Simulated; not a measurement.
# ZrZnN2: short molecular dynamics

This session takes ZrZnN2 and sets out to follow short trajectories in a supercell.

Method: DFT PBE, scalar-relativistic, plane waves, PAW.

**1. The starting structure**

It takes space group P3m1 (No. 156, trigonal). Conventional cell: a = 3.281 Å, b = 3.281 Å, c = 5.282 Å, α = 90.00°, β = 90.00°, γ = 120.00°. Around Zr (site symmetry 3m) lie 6 N at 2.13 to 2.33 Å. Zn (site symmetry 3m) is surrounded by 4 N at 1.94 to 2.14 Å. N (site symmetry 3m) has 3 Zn at 2.14 Å and 3 Zr at 2.33 Å as nearest neighbours. N (site symmetry 3m) is surrounded by 1 Zn at 1.94 Å and 3 Zr at 2.13 Å.

Coordinates:

```cif
data_structure
_symmetry_space_group_name_H-M 'P3m1'
_symmetry_Int_Tables_number 156
_cell_length_a 3.2813
_cell_length_b 3.2813
_cell_length_c 5.2823
_cell_angle_alpha 90.000
_cell_angle_beta 90.000
_cell_angle_gamma 120.000
_cell_volume 49.25
loop_
_atom_site_label
_atom_site_type_symbol
_atom_site_symmetry_multiplicity
_atom_site_Wyckoff_symbol
_atom_site_fract_x
_atom_site_fract_y
_atom_site_fract_z
_atom_site_occupancy
Zr1 Zr 1 a 0.00000 0.00000 0.00213 1
Zn1 Zn 1 c 0.66667 0.33333 0.45003 1
N1 N 1 b 0.33333 0.66667 0.26049 1
N2 N 1 c 0.66667 0.33333 0.81732 1
```

It goes back to an entry of the Materials Project, which need not be the stable form.

The cell is taken as given, not relaxed at this level.

**2. Reference: the perfect supercell**

File input.yaml:

```yaml
crystal:
  lattice:
    - [-1.6406276383, -2.8416504257, -5.28227338]
    - [-1.6406276383, -2.8416504257, 5.28227338]
    - [-3.2812552764, 5.6833008515, 0.0]
  atoms:
    - { symbol: Zr, position: [0.99893466, 0.00106534, 0.5] }
    - { symbol: Zr, position: [0.99893466, 0.00106534, 0.0] }
    - { symbol: Zr, position: [0.49893466, 0.50106534, 0.5] }
    - { symbol: Zr, position: [0.49893466, 0.50106534, 0.0] }
    - { symbol: Zn, position: [0.9416525767, 0.3916807567, 0.8333333333] }
    - { symbol: Zn, position: [0.9416525767, 0.3916807567, 0.3333333333] }
    - { symbol: Zn, position: [0.4416525767, 0.8916807567, 0.8333333333] }
    - { symbol: Zn, position: [0.4416525767, 0.8916807567, 0.3333333333] }
    - { symbol: "N", position: [0.2030896433, 0.4635770233, 0.1666666667] }
    - { symbol: "N", position: [0.2030896433, 0.4635770233, 0.6666666667] }
    - { symbol: "N", position: [0.7030896433, 0.9635770233, 0.1666666667] }
    - { symbol: "N", position: [0.7030896433, 0.9635770233, 0.6666666667] }
    - { symbol: "N", position: [0.7580047817, 0.5753285517, 0.8333333333] }
    - { symbol: "N", position: [0.7580047817, 0.5753285517, 0.3333333333] }
    - { symbol: "N", position: [0.2580047817, 0.0753285517, 0.8333333333] }
    - { symbol: "N", position: [0.2580047817, 0.0753285517, 0.3333333333] }
  symmetry: { detect: false }
basis:
  ecutwfc: 420
kpoints:
  mp_grid: { grid: [2, 2, 2], shift: [0.5, 0.5, 0.5] }
hamiltonian:
  xc: pbe
scf:
  occupations: { method: gaussian, width: 0.1 }
output:
  forces: true
  stress: true
  eigenvalues: true
```

The run is started by

```console
> dft run input.yaml --threads 4 --pin off --max-ram 5120MiB --backend cpu --events-out ev --progress --plain --runs-dir out
```

The program printed (excerpt; [...] marks lines left out):

```text
Warning: RAYON_NUM_THREADS=4 ignored (pool sized by the plan → 4); use --threads N
[...]
Pseudopotentials: kind: paw
Pseudopotential: Zr, paw, valence charge 12, recommended cutoff 420 eV (normal), Zr.paw
Pseudopotential: Zn, paw, valence charge 12, recommended cutoff 420 eV (normal), Zn.paw
Pseudopotential: N, paw, valence charge 5, recommended cutoff 420 eV (normal), N.paw
Functional definition: PBE
[...]
Crystal: 16 atoms, lattice volume = 197.011 Å³
Basis set: ecut = 420 eV, 3817 PW (Γ), exchange–correlation on 90×90×90 points (8 copies of the dense FFT grid, shifted against one another)
Bands: 84, of which v1, the nominal top of the filled ones, is band 68 counted from 1 (67 counted from 0)
Symmetry: 1 space group operations
k-points: 4 of 8 (time reversal used)
[...]
SCF iter   1: F=—  HF=-33097.985484 eV  |F-HF|=—  |Δ(HF+E_count)|=         —  Δρ=3.67e-3  dr2=1.75e-2  ethr=1.77e-3  ⟨swp⟩=6.2  Hψ=1351  notcnv=0
[...]
SCF iter   9: F=-33097.982877 eV  HF=-33097.982877 eV  |F-HF|=1.75e-9  |Δ(HF+E_count)|=   1.46e-8  Δρ=2.18e-6  dr2=1.23e-8  ethr=7.35e-11  ⟨swp⟩=8.0  Hψ=1200  notcnv=0
[...]
SCF converged after 9 iterations
Free energy (F): -33097.982877 eV
[...]
E sigma→0 (E₀):  -33097.982877 eV
Fermi energy:    12.603706 eV
[...]
--- Forces (eV/Å), atoms counted from 1 ---
  atom   1  Zr    -0.02569908     0.01483459     0.08347964
  atom   2  Zr    -0.02569666     0.01483567     0.08347881
  atom   3  Zr    -0.02569555     0.01483743     0.08348065
  atom   4  Zr    -0.02569490     0.01483555     0.08347991
  atom   5  Zn     0.00361677    -0.00208875    -0.00334302
  atom   6  Zn     0.00361671    -0.00208818    -0.00334449
  atom   7  Zn     0.00361730    -0.00208838    -0.00334285
  atom   8  Zn     0.00361684    -0.00208814    -0.00334328
[...]
--- Stress (GPa, compression-positive) ---
        2.026684       0.373525      -0.067116
        0.373525       2.457997       0.038751
       -0.067116       0.038751       2.625763
  P = ⅓ Tr σ = 2.3701 GPa (23.701 kbar)
--- Band table (eV) ---
[...]
```

Run time: 2.4 s. Hardware: 4 threads of an x86-64 CPU, shared host; peak memory 0.67 GiB.

**3. Molecular dynamics, 1800 K**

30 steps of 8 fs with a Nosé–Hoover thermostat, velocities drawn for 1800 K, at 1.06 times the reference volume.

input.yaml: that of step 2 with these lines changed.

```diff
@@ -2,5 +2,5 @@
   lattice:
-    - [-1.6406276383, -2.8416504257, -5.28227338]
-    - [-1.6406276383, -2.8416504257, 5.28227338]
-    - [-3.2812552764, 5.6833008515, 0.0]
+    - [-1.6728049768, -2.8973832109, -5.3858736698]
+    - [-1.6728049768, -2.8973832109, 5.3858736698]
+    - [-3.3456099535, 5.7947664219, 0.0]
   atoms:
@@ -22,3 +22,2 @@
     - { symbol: "N", position: [0.2580047817, 0.0753285517, 0.3333333333] }
-  symmetry: { detect: false }
 basis:
@@ -30,3 +29,5 @@
 scf:
-  occupations: { method: gaussian, width: 0.1 }
+  occupations: { method: fermi_dirac, width: 0.1551 }
+  lower_state_search: "off"
+  convergence: { dr2_threshold: 1.0e-07 }
 output:
@@ -34,2 +35,8 @@
   stress: true
-  eigenvalues: true
+md:
+  timestep: 8.0
+  n_steps: 30
+  ensemble: nvt_nose_hoover
+  temperature: 1800.0
+  initial_velocities: maxwell_boltzmann
+  seed: 35885
```

The run is started by

```console
> dft run input.yaml --threads 4 --pin off --max-ram 5120MiB --backend cpu --events-out ev --progress --plain --runs-dir out
```

The program printed (excerpt; [...] marks lines left out):

```text
Warning: md: disabling space-group detection — thermal motion breaks the input geometry's symmetry, so no spatial operation reduces the k-mesh or symmetrises the density; time reversal is kept, so that k and −k are solved as one point where they differ and the mesh holds both, and exact [...]
Warning: output.stress: scf.convergence.dr2_threshold = 1e-7 eV (the SCF's general default) is looser than the 1.6e-9 eV advised for a printed stress (1e-10 eV for each atom of the cell: 16). What an SCF threshold leaves in a stress goes as its square root, and in the free energy as the [...]
Warning: RAYON_NUM_THREADS=4 ignored (pool sized by the plan → 4); use --threads N
band count auto-derived: 86 (N_el = 136.0; filled up to band 68; 84 by the electrons, moments and atoms)
[...]
[... 5 set-up lines as earlier in the session ...]
[...]
Crystal: 16 atoms, lattice volume = 208.832 Å³
Basis set: ecut = 420 eV, 4121 PW (Γ), exchange–correlation on 90×90×90 points (8 copies of the dense FFT grid, shifted against one another)
Bands: 86, of which v1, the nominal top of the filled ones, is band 68 counted from 1 (67 counted from 0)
[... 1 set-up line as earlier in the session ...]
k-points: 4 of 8 (time reversal used)
[...]
SCF iter   1: F=—  HF=-33097.765683 eV  |F-HF|=—  |Δ(HF+E_count)|=         —  Δρ=3.64e-3  dr2=2.00e-2  ethr=1.77e-3  ⟨swp⟩=6.2  Hψ=1379  notcnv=0
[...]
md step     0: t =     0.00 fs  T =  1800.0 K  F+E_penalty+E_count = -33097.76234313 eV  E_kin = 3.490020 eV  conserved = -33094.27232316 eV  P_inst = -5.9265 GPa  (9 SCF iters)
[...]
md step     1: t =     8.00 fs  T =  1386.8 K  F+E_penalty+E_count = -33096.82579253 eV  E_kin = 2.688809 eV  conserved = -33094.13797296 eV  P_inst = -5.3024 GPa  (9 SCF iters)
[...]
SCF iter   1: F=—  HF=-33095.581511 eV  |F-HF|=—  |Δ(HF+E_count)|=         —  Δρ=1.08e-2  dr2=2.00e-1  ethr=1.67e-4  ⟨swp⟩=1.0  Hψ=1891  notcnv=0
```

**4. The log goes on: dynamics (nvt_nose_hoover) at 1800 K, volume x 1.06**

The log, continued (excerpt; [...] marks lines left out):

```text
[...]
SCF iter   2: F=—  HF=-33095.548101 eV  |F-HF|=—  |Δ(HF+E_count)|=   3.34e-2  Δρ=5.47e-3  dr2=5.07e-2  ethr=1.47e-4  ⟨swp⟩=1.5  Hψ=346  notcnv=0
[...]
md step     2: t =    16.00 fs  T =   781.3 K  F+E_penalty+E_count = -33095.53813020 eV  E_kin = 1.514782 eV  conserved = -33094.03092114 eV  P_inst = -3.9912 GPa  (9 SCF iters)
[...]
md step     9: t =    72.00 fs  T =  1126.6 K  F+E_penalty+E_count = -33095.88037167 eV  E_kin = 2.184376 eV  conserved = -33094.10683756 eV  P_inst = -0.4854 GPa  (9 SCF iters)
[...]
md step    16: t =   128.00 fs  T =  1381.5 K  F+E_penalty+E_count = -33095.61878663 eV  E_kin = 2.678578 eV  conserved = -33094.11167125 eV  P_inst = -1.8026 GPa  (9 SCF iters)
[...]
md step    23: t =   184.00 fs  T =  1332.9 K  F+E_penalty+E_count = -33094.80875824 eV  E_kin = 2.584323 eV  conserved = -33093.94598152 eV  P_inst = 0.6152 GPa  (9 SCF iters)
[...]
E sigma→0 (E₀):  -33094.766207 eV
Entropy (-TS):   -0.003687 eV (-0.230 meV/atom)
Fermi energy:    11.561110 eV
[...]
--- Forces (eV/Å), atoms counted from 1 ---
  atom   1  Zr    -0.41254109     0.43055641     0.40451824
  atom   2  Zr     0.26900244     0.37076955     0.53285660
  atom   3  Zr     0.21331492     1.45893655     1.85947486
  atom   4  Zr     0.26841526    -2.24893910    -0.89673114
  atom   5  Zn     0.15708354     0.03060270     1.59067045
  atom   6  Zn    -0.31470510     0.00320782    -3.63504126
  atom   7  Zn    -0.00222829    -0.37703574     0.20233232
  atom   8  Zn     0.13484719     0.50947975    -0.11797830
[...]
--- Stress (GPa, compression-positive) ---
       -5.816218      -1.056970      -0.023646
       -1.056970      -6.552145       2.248597
       -0.023646       2.248597      -2.594884
  P = ⅓ Tr σ = -4.9877 GPa (-49.877 kbar)
--- MD trajectory: 30 steps, t = 0.0 → 240.0 fs ---
  final state: T = 1599.9 K   F+E_penalty+E_count = -33094.76805041 eV   E_kin = 3.102038 eV
  conserved energy: peak-to-peak 3.263e-1 eV (2.040e-2 eV/atom) over 240.0 fs
```

It took 1.9 min on 4 threads of an x86-64 CPU, shared host; peak memory 0.75 GiB.

**5. Along the run**

Step by step (energy changes from step 0; pressure with its kinetic part):

```
time (fs)  T (K)  potential (meV/atom)  conserved (meV/atom)  pressure (GPa)
      0.0   1800                   0.0                  0.00            -5.9
      8.0   1387                  58.5                  8.40            -5.3
     16.0    781                 139.0                 15.09            -4.0
     24.0    684                 147.5                 10.90            -3.5
     32.0    771                 135.1                  7.44            -2.5
     40.0    672                 151.9                  9.84            -0.2
     48.0    673                 158.0                 13.33             1.4
     56.0    968                 120.2                  6.90             1.0
     64.0   1084                 115.7                 10.30             0.3
     72.0   1127                 117.6                 10.34            -0.5
     80.0   1162                 120.1                  9.40            -0.9
     88.0   1070                 141.4                 12.17            -0.6
     96.0    994                 157.8                 12.50             0.4
    104.0   1084                 151.9                 11.03             1.4
    112.0   1196                 143.9                  9.89             1.3
    120.0   1191                 156.1                 15.14             0.0
    128.0   1382                 134.0                 10.04            -1.8
    136.0   1349                 141.8                  8.21            -1.7
    144.0    878                 210.8                 15.85             0.6
    152.0    840                 222.4                 19.37             1.2
    160.0   1438                 142.9                  7.80            -0.4
    168.0   1584                 134.1                 10.72             0.3
    176.0   1420                 158.4                  9.78             1.1
    184.0   1333                 184.6                 20.40             0.6
    192.0   1548                 152.4                  8.97            -2.0
    200.0   1584                 162.6                 17.96            -2.2
    208.0   1554                 163.2                  9.27            -0.2
    216.0   1172                 224.8                 19.73             2.9
    224.0   1194                 226.2                 19.02             2.4
    232.0   1553                 181.2                 11.68            -1.1
    240.0   1600                 187.1                 16.64            -3.3
```

Frames as positions (Å) and forces (eV/Å):

```xyz
16
Lattice="-1.673 -2.897 -5.386 -1.673 -2.897 5.386 -3.346 5.795 0.000" Properties=species:S:1:pos:R:3:forces:R:3 pbc="T T T" time_fs=160.0 T_K=1438
Zr   -3.400   -0.100   -5.373    0.479   -0.476   -0.610
Zr   -1.775   -3.159   -5.437    1.680    2.098   -1.127
Zr   -3.326   -0.093    0.126   -2.043    0.777   -1.898
Zr   -1.828   -2.971    0.057    0.666   -1.297   -0.694
Zn   -4.912    1.323   -2.809    0.314   -0.347    0.110
Zn   -3.304   -1.956   -3.223    1.085    0.593    2.036
Zn   -4.861    1.096    2.342   -0.494    0.189    0.636
Zn   -3.272   -1.583    2.494   -0.532   -0.969    0.160
N    -1.679   -1.003    1.449    0.974    0.143   -0.588
N    -3.186    1.784    1.304   -0.544    1.104    0.093
N    -3.214   -3.860    1.278   -1.818   -0.589    1.218
N    -4.940   -0.772    1.522   -0.745   -1.579   -0.710
N    -5.129    0.769   -0.985    0.791    0.544    0.436
N    -3.348   -1.961   -0.817   -0.616   -0.113   -1.698
N    -3.552    3.741   -1.121    1.572    0.155    1.375
N    -1.577    0.947   -1.036   -0.769   -0.235    1.262
16
Lattice="-1.673 -2.897 -5.386 -1.673 -2.897 5.386 -3.346 5.795 0.000" Properties=species:S:1:pos:R:3:forces:R:3 pbc="T T T" time_fs=240.0 T_K=1600
Zr   -3.443   -0.165   -5.203   -0.413    0.431    0.405
Zr   -1.581   -2.832   -5.583    0.269    0.371    0.533
Zr   -3.427   -0.166   -0.393    0.213    1.459    1.859
Zr   -1.714   -2.686    0.339    0.268   -2.249   -0.897
Zn   -4.960    1.139   -3.168    0.157    0.031    1.591
Zn   -3.161   -2.118   -2.701   -0.315    0.003   -3.635
Zn   -4.896    1.025    2.472   -0.002   -0.377    0.202
Zn   -3.518   -1.872    2.416    0.135    0.509   -0.118
N    -1.824   -0.865    1.430    0.246   -1.104   -0.379
N    -3.169    1.850    1.620   -0.828    1.188   -0.836
N    -3.384   -4.086    1.543    0.489    1.186   -1.015
N    -5.030   -0.793    1.319    0.234   -0.477   -0.715
N    -4.888    1.079   -1.146   -1.462   -1.571    0.643
N    -3.257   -2.226   -0.948   -1.107    1.314    3.171
N    -3.479    3.769   -0.818    1.239    1.296   -0.563
N    -1.800    1.125   -1.027    0.876   -2.010   -0.247
```

Pair distribution functions g(r) over the second half, up to half the cell's height:

```
r (Å)  N-Zn  N-Zr
 1.65   0.0   0.0
 1.75   0.7   0.0
 1.85   1.5   0.3
 1.95   3.2   0.7
 2.05   3.5   4.4
 2.15   3.2   5.3
 2.25   2.8   5.2
 2.35   1.8   3.4
 2.45   0.7   2.4
```

**6. What came out**

| quantity | value |
| --- | --- |
| mean temperature, second half (1800 K run) | 1351 K, spread 233 K |
| mean pressure, second half (1800 K run) | -0.2 GPa |
| mean potential energy above the perfect cell (1800 K run) | 188 meV/atom |
| mean square move, first to last frame (1800 K run) | N 0.06, Zn 0.07, Zr 0.12 Å² |
| largest change of the conserved energy (1800 K run) | 20.40 meV/atom |

Over the second half of the 1800 K run the temperature averages 1351 K, with a standard deviation of 233 K. Among the stored frames no atom gets farther than 0.5 Å from its first place (drift of the whole removed), against a shortest distance of 1.98 Å, so within this short run the atoms stay near their sites. The time step is far too long for these atoms, so these means are no properties of the system. The trajectories are far too short for converged averages.
